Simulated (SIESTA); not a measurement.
**InTe under changes of volume**

One of the cells (29.802 Å³/atom); the others are scaled copies at fixed shape and fractional positions:

```
CELL_PARAMETERS angstrom
0.00000 3.10040 3.10040
3.10040 0.00000 3.10040
3.10040 3.10040 0.00000
ATOMIC_POSITIONS crystal
Te 0.50000 0.50000 0.50000
In 0.00000 0.00000 0.00000
```

- Program: SIESTA 5.4.2
- Functional: PBE
- Potentials or basis: PseudoDojo 0.4 standard (PBE files)
- Basis: DZP (energy shift 0.003 Ry; two zetas on semicore shells)
- Grid cutoff: 500 Ry
- Energy shift: 0.003 Ry
- k mesh: 8 × 8 × 8
- Occupations: fermi-dirac, width 0.05 eV
- Spin: no spin polarisation

```tsv
volume (Å³/atom)	energy over the lowest point (meV/atom)	pressure (GPa)
27.465	87.82	7.8
28.049	62.04	6.4
28.634	41.20	5.1
29.802	?	?
30.387	5.19	1.9
30.971	0.00	1.0
```

Q: What does the run at 29.802 Å³/atom give?

A: Energy over the lowest point 13.66 meV/atom; pressure 2.8 GPa.

Worked out: A Birch-Murnaghan fit of order 3 (a polynomial in V^(-2/3)) to the other rows has its minimum at 31.83 Å³/atom, just outside them, with B0 = V·E''(V) = 34 GPa and B' = 6.2. It gives 13.45 meV/atom at 29.802 Å³/atom, against the run's 13.66, and -dE/dV = 2.7 GPa, against 2.8.

Energies are extrapolated to zero smearing.

Caveats: the basis of atomic orbitals isn't converged, which shifts pressures, moduli and gaps.

Timing: 6 timed runs behind this (PBE single point; inputs of 2 atoms) took 33 to 35 s of wall time each (median 34 s), on one thread of Arm Neoverse V2. Launch command of the longest: `siesta < InTe.fdf > InTe.out 2>&1`. The hosts were shared with other jobs, which can slow a run.
